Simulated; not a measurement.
# One structure, 3 elements: NiCl2, NiBr2, NiI2

Plane-wave DFT with scalar-relativistic PAW potentials, cutoff 420 eV, Γ-centred meshes chosen by cell and gap, Gaussian smearing with energies taken to zero width. Every cell was relaxed (cell and atoms) in a run of its own, within the symmetry of its start. Functional: PBEsol.

All members share space group R-3m and the same sites; only the element on one set of sites changes (Cl, Br, I). Members needn't be the stable form of their composition. Energies over the elements, where given, are against the elements' standard states in the same functional (H₂, N₂, O₂ and halogens uncorrected, Hg as a solid). The first member:

Space group R-3m:H (No. 166). a = 3.418 Å, b = 3.418 Å, c = 18.384 Å, α = 90.00°, β = 90.00°, γ = 120.00°
```json
{"atom": "Ni", "site": "3a", "symmetry": "-3m", "x": "0.0000", "y": "0.0000", "z": "0.0000"}
{"atom": "Cl", "site": "6c", "symmetry": "3m", "x": "0.0000", "y": "0.0000", "z": "0.2634"}
```

**Question.** How do size, gap and binding change down the group?

**Answer.**
```csv
compound,V (Å³/atom),a (Å),c (Å),gap on mesh (eV),energy over elements (eV/atom),largest moment (μB)
NiCl2,20.67,3.418,18.384,0.89,-0.674,1.44
NiBr2,23.76,3.608,18.967,0.46,-0.356,1.36
NiI2,28.49,3.866,19.808,0.00,-0.101,1.19
```

Over the series the volume grows at each step down the group; a gap opens only for Cl, Br (gaps under about 0.1 eV aren't resolved; a zero can be real, or an error of the semilocal functional, which closes small gaps); binding against the elements weakens. Less electronegative, larger anions gain less from charge transfer and lattice energy, in line with the weaker binding.

Spin-orbit coupling is left out, which matters for the bands of heavy elements. The cell holds one magnetic atom, so it can only be ferromagnetic; an antiferromagnetic order may lie lower. Each cell of NiBr2, NiCl2, NiI2 holds layers, and where no dispersion correction was added their binding is poorly described. Magnetic cells started from one order each; another order can shift an energy by tens of meV per atom.

Time and hardware: 7 timed runs behind this took 0.98 s to 4.7 min of wall time each (median 17 s), on 1 to 4 threads of Intel Xeon 6975P-C (Granite Rapids), where recorded. Launch command of the longest: `dft run input.yaml --threads 1 --pin off --max-ram 2560MiB --backend cpu --events-out ev --progress --plain --runs-dir out`. Some hosts were shared with other jobs. The program was a development build.
